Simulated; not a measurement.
# TaW (Cmmm): equation of state

Aim: energy against volume of TaW in PBEsol, for its equilibrium volume and stiffness.

Everything below comes from runs of the program. Logs are shortened: lines on timing, memory, paths and dates and some standing lists are left out, and cuts for length are marked.

**1. The crystal as given**

The structure is orthorhombic, space group Cmmm (No. 65). Conventional cell: a = 3.228 Å, b = 4.614 Å, c = 4.521 Å, α = 90.00°, β = 90.00°, γ = 90.00°. W (site symmetry mmm) has 4 Ta at 2.78 Å and 4 W at 2.82 Å as nearest neighbours. Around Ta (site symmetry mmm) lie 4 W at 2.78 Å and 4 Ta at 2.82 Å.

The cell comes from a database or a generator and needn't be the stable form of this composition.

**2. Equation of state, PBEsol**

Potentials or basis: all-electron LAPW, scalar-relativistic.

No new run: the results of the series are fitted here.

What came out:

| Property | Result |
| --- | --- |
| Equilibrium volume | 16.51 Å³/atom |
| Bulk modulus at fixed shape and positions | 262 GPa |
| Pressure derivative of the bulk modulus | 4.1 |

Energy against volume, from the lowest point:
| volume (Å³/atom) | energy (meV/atom) |
| --- | --- |
| 15.827 | 24.50 |
| 16.163 | 6.00 |
| 16.500 | 0.00 |
| 16.837 | 5.29 |
| 17.174 | 20.74 |
| 17.510 | 45.38 |
| 17.847 | 78.29 |

Caveat: the cell was scaled at fixed shape and fractional positions, which overstates the stiffness of a crystal with free parameters, most of all of layers and chains.

Run time: the PBEsol equation of state behind this (2 atoms in its input) took 11 min of wall time on one thread of Arm Neoverse V1. The host was shared with other jobs. The program was a development build.
